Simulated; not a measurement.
Does AlInAs2 in P-4m2 form from AlAs and InAs?

Plane-wave DFT with scalar-relativistic PAW potentials, cutoff 500 eV, Γ-centred meshes chosen by cell and gap, Gaussian smearing with energies taken to zero width. Every cell was relaxed (cell and atoms) in a run of its own, within the symmetry of its start. Functional: r2SCAN.

The ternary relaxed to P-4m2, 4 atoms in the computed cell, a = 4.158 Å, c = 5.896 Å; sites (symmetry × multiplicity) In -4m2 × 1, Al -4m2 × 1, As 2mm. × 2.

Total energies hold large constants for each element; a whole number of eV per atom of each element is taken off below, which cancels in a balanced reaction.

| compound | lowest structure computed | structures tried | V (Å³/atom) | gap on mesh (eV) | E (eV per formula unit, common shift removed) |
| --- | --- | --- | --- | --- | --- |
| AlInAs2 | P-4m2 | 2 | 25.49 | 1.19 | -1.3670 |
| AlAs | F-43m | 4 | 22.88 | 1.81 | -1.2435 |
| InAs | F-43m | 4 | 28.47 | 0.09 | -0.1789 |

Question: Balance the reaction and work out its energy at 0 K.

Answer: The balance is AlAs + InAs → AlInAs2. ΔE = 0.055 eV per formula unit, 13.8 meV/atom, and the volume changes by -0.7 %. This form of the ternary lies above these binaries, so at 0 K it is at best metastable, by at least this much: a few tens of meV per atom are within reach of entropy at synthesis temperatures (k_BT is 86 meV at 1000 K), though mixing entropy favours a disordered solid solution, not this ordered cell. Against the elements it is bound by 0.49 eV/atom, 36 times the size of this reaction energy: the binaries together are bound more strongly still, and stability is decided by the small difference. A lower form of a binary that wasn't tried would raise the value, and a lower form of the ternary would lower it.

Cost: 6 timed runs behind this took 4.1 to 77 s of wall time each (median 28 s), on 1 to 8 threads of various AMD EPYC and Intel Xeon processors (where recorded). Some hosts were shared with other jobs. The program was a development build.
